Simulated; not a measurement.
# BeSe: a single-point run

The task is a single-point run on BeSe. The structure is shown as the input types it.

Method: density functional or hybrid calculation with the settings of its input, plane waves (as first typed).

3 further runs of the same task are left out: 1 for a known fault of the program, 2 that didn't finish.

### Step 1. The system as given

The structure is cubic, space group F-43m (No. 216). The conventional cell has a = 5.162 Å, b = 5.162 Å, c = 5.162 Å, α = 90.00°, β = 90.00°, γ = 90.00°. Around Be (site symmetry -43m) lie 4 Se at 2.24 Å. Se (site symmetry -43m) has 4 Be at 2.24 Å as nearest neighbours.

Coordinates:

```cif
data_structure
_symmetry_space_group_name_H-M 'F-43m'
_symmetry_Int_Tables_number 216
_cell_length_a 5.1621
_cell_length_b 5.1621
_cell_length_c 5.1621
_cell_angle_alpha 90.000
_cell_angle_beta 90.000
_cell_angle_gamma 90.000
_cell_volume 137.55
loop_
_atom_site_label
_atom_site_type_symbol
_atom_site_symmetry_multiplicity
_atom_site_Wyckoff_symbol
_atom_site_fract_x
_atom_site_fract_y
_atom_site_fract_z
_atom_site_occupancy
Be1 Be 4 a 0.00000 0.00000 0.00000 1
Se1 Se 4 d 0.25000 0.25000 0.75000 1
```

### Step 2. Input and run

The input, input.yaml:

```yaml
crystal:
  lattice:
    - [0.0, 2.5810355899, 2.5810355899]
    - [2.5810355899, 0.0, 2.5810355899]
    - [2.5810355899, 2.5810355899, 0.0]
  atoms:
    - { symbol: Be, position: [0.0, 0.0, 0.0] }
    - { symbol: Se, position: [0.25, 0.25, 0.25] }
kpoints:
  mp_grid: { grid: [6, 6, 6] }
hamiltonian:
  xc: pbesol
scf:
  occupations: { method: fixed }
  n_extra_bands: 4
  max_iter: 52
output:
  forces: true
  stress: true
  eigenvalues: true
basis:
  ecutrho_ratio: 1
```

Launch:

```console
> dft run input.yaml --threads 4 --pin off --max-ram 3686MiB --backend cpu --events-out ev --progress --plain --runs-dir out
```

**Question.** How will this run end, and is anything wrong with its input?

The program finished normally, with warnings (cutoff below recommended). Its log warns: «basis.ecutrho_ratio = 1 (ecutrho = 420 eV) is below the records' recommended 1680 eV»

Look at the input: basis.ecutrho_ratio is 1. The grid or cutoff for the density and potential is too coarse for the wavefunction basis: a density holds Fourier components up to twice the waves' wavevector.

To check: delete basis.ecutrho_ratio (the default then holds).

Timing: of two timed runs behind this (inputs of 2 atoms), the shorter took 0.55 s of wall time and the longer 0.6 s, on 4 threads of Arm Neoverse N1. For example: PBEsol single point, 0.6 s. The hosts were shared, so the times are rough. The program was a development build.
